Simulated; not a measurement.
InP: the change of energy above lowest point with volume scale

All results are calculated. Free energy against uniform scaling of the volume at fixed shape and fractions; periodic cell, basis, potentials, k mesh and filling as listed.

The cell before it is scaled or strained (space group P6_3mc, No. 186):
```
cell vectors (Å)
   4.1681     0.0000     0.0000
  -2.0841     3.6097     0.0000
   0.0000     0.0000     6.8400
atoms (fractions of the cell vectors)
In  0.66667  0.33333  0.50020
In  0.33333  0.66667  0.00020
P   0.66667  0.33333  0.87480
P   0.33333  0.66667  0.37480
```

Settings of every row: functional PBEsol; dispersion none; potentials PAW; wave cutoff 500 eV; density cutoff 2000 eV; k mesh 6x6x4; k shift 0x0x0; occupations fixed; smearing width 0 eV; spin none.

Limits: the cell comes from a prototype or a list of computed structures and needn't be the stable phase.

```
row  volume scale  V (Å³/atom)  energy above lowest point (meV/atom)
  1           0.9       23.155                                  47.2
  2         0.925       23.798                                     ?
  3          0.95       24.442                                     7
  4         0.975       25.085                                     0
  5             1       25.728                                   0.3
  6         1.025       26.371                                   6.9
  7          1.05       27.014                                  18.9
  8         1.075       27.658                                  35.7
  9           1.1       28.301                                  56.5
```

Question: what energy above lowest point should row 2 give?

Worked fit of energy above lowest point. Take u = (V_r/V)^(2/3) − 1 with V_r = 26.05 Å³ an atom, which is twice the finite (Eulerian) strain; such expansions in the strain, on which the Birch-Murnaghan equation of state is built, carry the rest volume and the bulk modulus. The shown rows have u = 0.0817, 0.04339, 0.02548, 0.00833, -0.00813, -0.02393, -0.03914, -0.05375. Least squares give energy above lowest point = 2.88 − 401.6 × u + 11277 × u² + 3427 × u³ meV/atom; a parabola predicts inner rows, each left out in turn, worse (root mean square 0.26 against 0.042 meV/atom). All shown rows lie on it to the printed digit. Its lowest point lies at u = 0.0177, or V = 25.37 Å³ an atom, and the curvature there gives the bulk modulus at fixed shape and fractions, B = (4/9)(1 + u)² E″(u)/V = 66.6 GPa. Letting shape and atoms relax would as a rule lower it, by much in layered, chain or molecular crystals. The withheld row has u = 0.06213, so the fit gives 2.88 − 401.6 × (0.06213) + 11277 × (0.06213)² + 3427 × (0.06213)³ = 22.3 meV/atom.

The calculation gave 22.3 meV/atom. The fit meets it to the printed digit.

Run times: 9 timed runs behind this (inputs of 4 atoms) took 4.5 to 5.5 s of wall time each (median 5 s), on one thread of Arm Neoverse V1. The hosts were shared, so the times are rough. The program was a development build.
